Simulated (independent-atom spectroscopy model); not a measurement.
Simulated for a thin specimen: atoms × partial cross section (first Born approximation, Dirac-Hartree-Slater continuum), single scattering, no white lines or giant resonances. Listed are K, p, d and f edges from 35 to 3200 eV; where a pair is split by more than 0.35 of the window only the lower edge is given, and overlap of windows is ignored. Conditions: 100 keV beam, collection semi-angle 20 mrad, window 50 eV.

**Question.** Every element of the compound shows at least one peak. Which elements are present, and in what ratio?

```
edge (eV)  relative intensity
       64               100.0
      100                19.2
      359                 1.6
      577                0.82
     1071                0.37
     2295               0.077
     2847               0.023
```

In this model the signal per atom, relative to the largest, is 1.00 for the peak at 64, 0.00367 for the peak at 1071.

**Answer.** NaHg. Assignments: 64 Hg O3, 100 Hg N6,7, 359 Hg N5, 577 Hg N3, 1071 Na K, 2295 Hg M5, 2847 Hg M3. Intensity over signal per atom gives Hg 100.0/1.00 ≈ 100, Na 0.37/0.00367 ≈ 100, in the ratio 1 : 1.
